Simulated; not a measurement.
**Ta₂C (P-3m1), a vibration from a frozen displacement**

All numbers below come from an electronic-structure code, DFT r2SCAN, scalar-relativistic, plane waves, PAW. Settings: plane waves to 500 eV, k-mesh 18×18×10 (Γ-centred), Gaussian smearing 0.15 eV. Spin–orbit coupling is left out, which matters for the heavy elements here. No spin polarisation. Energies are free energies at this smearing, counted from the undisturbed cell; pressure is positive in compression.

The undisturbed cell (relaxed at this level):

```xyz
3
Lattice="3.1102 0.0000 0.0000 -1.5551 2.6935 0.0000 0.0000 0.0000 4.9423" Properties=species:S:1:pos:R:3 pbc="T T T"
Ta    0.0000    1.7957    1.2532
Ta    1.5551    0.8978    3.6891
C     0.0000    0.0000    0.0000
```

Every Ta atom is moved by x along the Cartesian unit vector (0.000, 0.000, 1.000); the cell and all other atoms stay fixed. The cell's volume is 41.40 Å³; the moved atoms weigh 361.896 u together and the others 12.011 u. Some rows repeat others by symmetry and weren't run.

```
  x (Å)  ΔE (meV/cell) total force on the moved atoms along the move (eV/Å) pressure (GPa)
-0.5000        2028.76                                                7.6731         19.1065
-0.4375        1572.13                                                6.9176         14.9717
-0.3750        1166.17                                                6.0593         11.2244
-0.2500         525.74                                                4.1560          5.1490
-0.1250         132.73                                                2.1157          1.3184
 0.0000           0.00                                                0.0000          0.0105
 0.1250         132.73                                               -2.1157          1.3184
 0.2500         525.74                                               -4.1560          5.1490
 0.3750        1166.17                                               -6.0593         11.2244
 0.4375        1572.13                                               -6.9176         14.9717
 0.5000        2028.76                                               -7.6731         19.1065
```

Problem. What frequency belongs to this motion?

Solution. The force constant is k = −dF/dx = 16.926 eV/Å², from the parabola through x = -0.1250, 0 and 0.1250. In every cell the moved atoms swing against the rest, so the mass is μ = m₁m₂/(m₁ + m₂) = 11.625 u, and ν̃ = 521.5 cm⁻¹ × √(|k|/μ) = 629 cm⁻¹. The pattern needn't be a normal mode: ν̃² is then a weighted mean of the squared nonzero frequencies at the zone centre of this cell, so it lies between the lowest and the highest of them.

Problem. How far does the harmonic law reach?

Solution. At x = -0.500 Å, kx²/2 = 2115.70 meV against the computed 2028.76 meV (-4.1 %): the well is still close to harmonic there.

Problem. The pressure changes with x². What does that say about the frequency under compression?

Solution. With E = k(V)x²/2, k ∝ V^(−2γ) and x scaling with the cell as V^(1/3), P − P0 = −∂E/∂V = (2γ − 2/3) ΔE/V. At x = 0.2500 Å, V(P − P0) = 41.40 × 5.13853 / 160.2 eV = 1327.87 meV and ΔE = 525.74 meV, so γ = 1/3 + V(P − P0)/(2ΔE) = 1.60. This is the Grüneisen parameter of the motion under uniform scaling of the cell: shrinking the cell evenly by 1 % in volume raises the frequency by about 1.60 %.

In a metal these slopes depend on the k mesh and the smearing.

Cost: 6 runs of about 7.3 core-minutes in all, on Intel Xeon Processor @ 2.50GHz (Skylake/Cascade Lake) (shared hosts).

The motion at 629 cm⁻¹ is essentially carbon rattling in its octahedral cage of tantalum: the reduced mass, 11.625 u, is almost that of carbon alone. Strong, directional Ta 5d–C 2p bonding supplies the stiff restoring force, and the light atom turns it into a high frequency. Symmetry says more here than the general bound: inversion and the threefold axis allow only one optical mode of this type at the zone centre, so the pattern is a true normal mode, the infrared-active A2u vibration. Metallic screening should suppress its LO–TO splitting.

Inversion also removes the cubic term from the well. The restoring force nevertheless grows more slowly than the displacement, probably because carbon is approaching a triangular tantalum face, beyond which lies the empty interlayer region. The positive Grüneisen parameter fits bonds that stiffen as they shorten under uniform compression. The restoring force found here establishes stability against this one displacement, not against in-plane modes or distortions with a larger repeat unit.
